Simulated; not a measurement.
**LaSc3B4O12: a single-point run**

Aim: the field gradients at the nuclei of LaSc3B4O12, from a sound single-point run.

Program: an electronic-structure code. Level of theory: DFT, PBE, plane-wave PAW, default files, scalar-relativistic. These are calculated values, not measurements.

### 1 The structure to begin with

Symmetry: R32, No. 155, trigonal system. Conventional cell: a = 9.819 Å, b = 9.819 Å, c = 7.987 Å, α = 90.00°, β = 90.00°, γ = 120.00°. Around La (site symmetry 32) lie 6 O at 2.48 Å. Sc (site symmetry 2) is surrounded by 4 O at 2.06 to 2.15 Å. B (site symmetry 2) has 3 O at 1.34 to 1.37 Å as nearest neighbours. B (site symmetry 32) has 3 O at 1.37 Å as nearest neighbours. Around O (site symmetry 2) lie 1 B at 1.34 Å. O (site symmetry 2) is surrounded by 1 B at 1.37 Å. Around O (site symmetry 1) lie 1 B at 1.37 Å.

Coordinates:

```cif
data_structure
_symmetry_space_group_name_H-M 'R32:H'
_symmetry_Int_Tables_number 155
_cell_length_a 9.8190
_cell_length_b 9.8190
_cell_length_c 7.9870
_cell_angle_alpha 90.000
_cell_angle_beta 90.000
_cell_angle_gamma 120.000
_cell_volume 666.88
loop_
_atom_site_label
_atom_site_type_symbol
_atom_site_symmetry_multiplicity
_atom_site_Wyckoff_symbol
_atom_site_fract_x
_atom_site_fract_y
_atom_site_fract_z
_atom_site_occupancy
La1 La 3 a 0.00000 0.00000 0.00000 1
Sc1 Sc 9 d 0.11793 0.33333 0.33333 1
B1 B 9 e 0.00000 0.54868 0.50000 1
B2 B 3 b 0.00000 0.00000 0.50000 1
O1 O 9 e 0.00000 0.41198 0.50000 1
O2 O 9 e 0.13990 0.13990 0.50000 1
O3 O 18 f 0.14061 0.68629 0.48179 1
```

### 2 The calculation

input.yaml

```yaml
crystal:
  lattice:
    - [4.9095, 2.8345011466, 2.6623333333]
    - [-4.9095, 2.8345011466, 2.6623333333]
    - [0.0, -5.6690022932, 2.6623333333]
  atoms:
    - { symbol: La, position: [0.0, 0.0, 0.0] }
    - { symbol: Sc, position: [0.4512666667, 0.5487333333, 0.0] }
    - { symbol: Sc, position: [0.0, 0.4512666667, 0.5487333333] }
    - { symbol: Sc, position: [0.5487333333, 0.0, 0.4512666667] }
    - { symbol: B, position: [0.5, 0.0486835, 0.9513165] }
    - { symbol: B, position: [0.9513165, 0.5, 0.0486835] }
    - { symbol: B, position: [0.0486835, 0.9513165, 0.5] }
    - { symbol: B, position: [0.5, 0.5, 0.5] }
    - { symbol: O, position: [0.5, 0.9119835, 0.0880165] }
    - { symbol: O, position: [0.0880165, 0.5, 0.9119835] }
    - { symbol: O, position: [0.9119835, 0.0880165, 0.5] }
    - { symbol: O, position: [0.6399, 0.5, 0.3601] }
    - { symbol: O, position: [0.3601, 0.6399, 0.5] }
    - { symbol: O, position: [0.5, 0.3601, 0.6399] }
    - { symbol: O, position: [0.6224, 0.027467, 0.7955] }
    - { symbol: O, position: [0.7955, 0.6224, 0.027467] }
    - { symbol: O, position: [0.027467, 0.7955, 0.6224] }
    - { symbol: O, position: [0.2045, 0.972533, 0.3776] }
    - { symbol: O, position: [0.972533, 0.3776, 0.2045] }
    - { symbol: O, position: [0.3776, 0.2045, 0.972533] }
kpoints:
  mp_grid: { grid: [1, 1, 1] }
scf:
  occupations: { method: fermi_dirac, width: 0.02 }
  max_iter: 75
hamiltonian:
  xc: pbe
  pseudopotentials: { kind: paw }
output:
  forces: true
  stress: true
  populations: true
  efg:
    quadrupole_moments_barn: { La: 0.206, Sc: -0.22, B: 0.04059, O: -0.02558 }
    contact_densities: true
```

Command:

```
$ dft run input.yaml --threads 1 --pin off --max-ram 3072MiB --backend cpu --events-out ev --progress --plain --runs-dir out
```

What happens when this is run?

The program finished normally, with warnings (gradients without spin orbit). It gives a largest force of 3.0 eV/Å, which is large; a structure far from rest gives such values too, whatever the setting.

In the input, kpoints.mp_grid.grid is [1, 1, 1]. One k-point can't sample the Brillouin zone of so small a cell.

To check: set kpoints.mp_grid.grid to [4, 4, 4].

Cost: of two timed runs behind this (inputs of 20 atoms), the shorter took 8.7 s of wall time and the longer 50 s, on one thread of Arm Neoverse V1. The hosts were shared, so the times are rough. The program was a development build.
